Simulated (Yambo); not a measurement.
An input for Yambo 5.3.0 (BiO):

The input optics6.in:

```
optics
chi
DipApproach= "Covariant"
Chimod= "IP"
% BndsRnXd
 1 | 26 |
%
% LongDrXd
 0 | 1 | 0 |
%
% QpntsRXd
 1 | 1 |
%
% EnRngeXd
 0 | 20 | eV
%
% DmRngeXd
 0.1 | 0.1 | eV
%
ETStpsXd= 200
```

scf.in

```
&CONTROL
  calculation = 'scf'
  prefix = 'pwscf'
  outdir = './tmp'
  pseudo_dir = './pseudo'
/
&SYSTEM
  ibrav = 0
  A = 3.88352014
  nat = 2
  ntyp = 2
  ecutwfc = 84
  nbnd = 17
  occupations = 'smearing'
  smearing = 'fd'
  degauss = 0.00367493
  force_symmorphic = .true.
/
&ELECTRONS
  conv_thr = 4d-10
  electron_maxstep = 120
  mixing_beta = 0.5
/
ATOMIC_SPECIES
Bi   208.9804 Bi.upf
O     15.9990 O.upf
CELL_PARAMETERS alat
   0.5149705604    0.2973183917    0.8039944625
  -0.5149705604    0.2973183917    0.8039944625
   0.0000000000   -0.5946367833    0.8039944625
ATOMIC_POSITIONS alat
Bi     0.0000000000    0.0000000000    0.0175399432
O      0.0000000000    0.0000000000    0.6457554884
K_POINTS automatic
12 12 12 0 0 0
```

nscf.in

```
&CONTROL
  calculation = 'nscf'
  prefix = 'pwscf'
  outdir = './tmp'
  pseudo_dir = './pseudo'
/
&SYSTEM
  ibrav = 0
  A = 3.88352014
  nat = 2
  ntyp = 2
  ecutwfc = 84
  nbnd = 31
  occupations = 'smearing'
  smearing = 'fd'
  degauss = 0.00367493
  force_symmorphic = .true.
/
&ELECTRONS
  conv_thr = 1d-08
  diago_full_acc = .true.
  diago_thr_init = 1d-06
/
ATOMIC_SPECIES
Bi   208.9804 Bi.upf
O     15.9990 O.upf
CELL_PARAMETERS alat
   0.5149705604    0.2973183917    0.8039944625
  -0.5149705604    0.2973183917    0.8039944625
   0.0000000000   -0.5946367833    0.8039944625
ATOMIC_POSITIONS alat
Bi     0.0000000000    0.0000000000    0.0175399432
O      0.0000000000    0.0000000000    0.6457554884
K_POINTS automatic
12 12 12 0 0 0
```

Potentials or basis: PseudoDojo 0.4.1 SR PBE standard.

Launch:

```sh
$ OMP_NUM_THREADS=1 pw.x -in scf.in > scf.out
$ OMP_NUM_THREADS=1 pw.x -in nscf.in > nscf.out
$ cd tmp/pwscf.save; p2y; mv SAVE ../..; cd ../..
$ OMP_NUM_THREADS=1 yambo
$ OMP_NUM_THREADS=1 yambo -F optics6.in -J optics6 -C optics6_out
```

Problem. What does the program do with it?

Solution. The run stopped without a result. It printed:

Yambo's report:

```text
[... sections 02.01 to 02.04 as in the set-up run ...]

  [02.05] Energies & Occupations
  ==============================

  [X] === General ===
  [X] Electronic Temperature                        :  0.258606E-1   300.100    [eV K]
  [X] Bosonic    Temperature                        :  0.258606E-1   300.100    [eV K]
  [X] Finite Temperature mode                       : yes
  [X] El. density                                   :  0.48544E+24 [cm-3]
[... 79 lines left out ...]

  [04.01] Setup: observables and procedures
  =========================================

   Smallest q vectors (crystal coordinates) :
        0.083333      0.083333      0.083333
   Smallest g0 vector in each direction: positive:   7   6   5
                                         negative:   2   3   4
   Lenght of G vectors in each direction:     1.02340020    1.02340020    1.02340020

  [ERROR] STOP signal received while in[04.01] Setup: observables and procedures

  [ERROR] Covariant dipoles not implemented for metals
```

Among its messages:

```text
[X] Metallic system
```

The Yambo run behind this (2 atoms in its input) lasted 1.4 s of wall time on one thread of Arm Neoverse V2. The host was shared with other jobs, which can slow a run. The ground-state run before it isn't counted.
